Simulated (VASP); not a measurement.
Here is a VASP 6.6.1 calculation.

File INCAR:

```
SYSTEM = InAs
PREC = Accurate
ENCUT = 600
EDIFF = 1E-7
ISMEAR = 0
SIGMA = 0.03
LREAL = .FALSE.
LASPH = .TRUE.
NELM = 80
ALGO = Normal
ISIF = 3
LWAVE = .FALSE.
LCHARG = .FALSE.
GGA = PS
IBRION = 2
NSW = 90
EDIFFG = -0.005
LATTICE_CONSTRAINTS = .FALSE. .FALSE. .TRUE.
```

Contents of KPOINTS:

```
regular mesh
0
G
  16 16 16
  0 0 0
```

POSCAR

```
InAs                                    
1.0
    4.3238137200      0.0000000000      0.0000000000
    0.0000000000      6.1147960000      0.0000000000
    2.1619068600     -3.0573980000      2.1486811200
  In              As            
     1     1
Direct
     0.0000000000000000    0.0003982776454370    0.0000000000000000
     0.5000000000000000    0.2496017223545630    0.0000000000000000
```

Potentials or basis: VASP PAW PBE potentials, release 64 (In_d, As).

Run with:

```sh
$ cat potpaw_PBE.64/In_d/POTCAR potpaw_PBE.64/As/POTCAR > POTCAR
$ mpirun -np 1 vasp_std > vasp.out
```

(1) What does it give for the space group after relaxing (to 0.05 Å)?

(2) Estimate the relaxed cell.

## Answers

(1) F-43m (No. 216).

(2) a = 4.324 Å, b = 6.115 Å, c = 4.317 Å, α = 135.09°, β = 59.95°, γ = 90.00°.

Cost: the PBEsol cell relaxation behind this (2 atoms in its input) took 16 min of wall time on one MPI rank of Intel Xeon Platinum 8175M (Skylake/Cascade Lake). The host was shared, so the time is rough.
